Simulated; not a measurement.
Space group R-3m:H (No. 166). a = 4.371 Å, b = 4.371 Å, c = 10.739 Å, α = 90.00°, β = 90.00°, γ = 120.00°
| atom | site | symmetry | x | y | z |
| --- | --- | --- | --- | --- | --- |
| Sn | 3a | -3m | 0.0000 | 0.0000 | 0.0000 |
| Sb | 3b | -3m | 0.6667 | 0.3333 | 0.8333 |

Equation of state of this SnSb structure (not necessarily the ground state), with shape and atoms relaxed at each volume where symmetry leaves them free. It has no gap at any of these volumes. These are results of DFT PBE, scalar-relativistic, plane waves, PAW, not measurements.

Cutoff 420 eV; k points 12×12×12 on the computed 2-atom cell (Γ-centred); Gaussian smearing, width 0.10 eV; no spin polarisation.

```csv
V (Å³/atom),E − E(largest V) (meV/atom),P (GPa)
26.067,47.99,8.95
26.956,6.60,6.09
27.844,-20.21,3.69
28.733,-34.84,1.68
29.622,-39.26,0.01
30.510,-35.14,-1.40
31.399,-23.91,-2.56
32.584,0.00,-3.82
```

Fit a third-order Birch–Murnaghan equation to E(V).

V0 = 29.61 Å³/atom, B0 = 51 GPa, B0' = 5.0.

Spin-orbit coupling is left out, which matters for the bands of heavy elements.

Wall-clock times with 2 atoms in the input, where recorded: PBE fixed-volume relaxation (7 runs), 21 to 31 s each; PBE cell relaxation, 55 s. They ran on one thread of Arm Neoverse V1. This isn't a like-for-like benchmark. The hosts were shared, and the program was a development build.
